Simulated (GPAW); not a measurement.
Input of a GPAW 26.7.0 run:

File run.py:

```python
from ase import Atoms
from ase.filters import FrechetCellFilter
from ase.io import write
from ase.optimize import BFGS
from ase.units import GPa
from gpaw import GPAW, PW, setup_paths

setup_paths.insert(0, '.')

atoms = Atoms(['Ni', 'Ni', 'Ni', 'Si'],
              cell=[[3.542, 0.0, 0.0],
                    [0.0, 3.542, 0.0],
                    [0.0, 0.0, 3.542]],
              scaled_positions=[[0.5, 0.5, 0.0],
                                [0.5, 0.0, 0.5],
                                [0.0, 0.5, 0.5],
                                [0.0, 0.0, 0.0]],
              pbc=True)
atoms.set_initial_magnetic_moments([1.0, 1.0, 1.0, 0.0])

calc = GPAW(mode=PW(600),
            xc='PBEsol',
            kpts={'size': (6, 6, 6), 'gamma': True},
            occupations={'name': 'fermi-dirac', 'width': 0.05},
            nbands=45,
            convergence={'density': 1e-05, 'forces': 0.0001},
            maxiter=150,
            txt='gpaw.txt')
atoms.calc = calc
opt = BFGS(FrechetCellFilter(atoms, scalar_pressure=30 * GPa), trajectory='relax.traj', logfile='-')
done = opt.run(fmax=0.02, steps=60)
calc.write('gs.gpw')
write('result.traj', atoms)
print('Converged:', done)
print('Cell:', atoms.cell.cellpar().round(4))
print('Volume:', round(atoms.get_volume(), 4))
print(atoms.get_scaled_positions().round(5))
```

Potentials or basis: PAW data sets generated in the run's folder for this functional, pw.

Command:

```console
$ gpaw-setup -f PBEsol Ni Si
$ OMP_NUM_THREADS=1 python run.py
```

What does it give for the relaxed volume?

9.51 Å³/atom.

What does it give for the band gap on the k mesh?

None (metal or under the smearing width).

Predict the net moment.

0.00 μB per cell.

Estimate the relaxed cell.

a = 3.364 Å, b = 3.364 Å, c = 3.364 Å, α = 90.00°, β = 90.00°, γ = 90.00°.

The path:
| step | energy change (eV) | largest force (eV/Å) | pressure (GPa) | volume (Å³) |
| --- | --- | --- | --- | --- |
| 1 | 0.0000 | 0.0000 | -11.96 | 44.44 |
| 2 | -0.0763 | 0.0000 | -5.79 | 43.07 |
| 3 | 0.4425 | 0.0000 | 39.80 | 37.12 |
| 4 | 0.2148 | 0.0000 | 28.66 | 38.19 |
| 5 | 0.2393 | 0.0000 | 29.96 | 38.06 |

Caveat: each step starts from the last one's moments, so a moment once lost doesn't come back; the stock nickel data set gives pressures a few GPa off other programs; the real-space grid changes only in steps as the cell moves.

Time and hardware: the PBEsol cell relaxation behind this (4 atoms in its input) took 4.1 min on one thread of Arm Neoverse V1. The host was shared, so the time is rough.
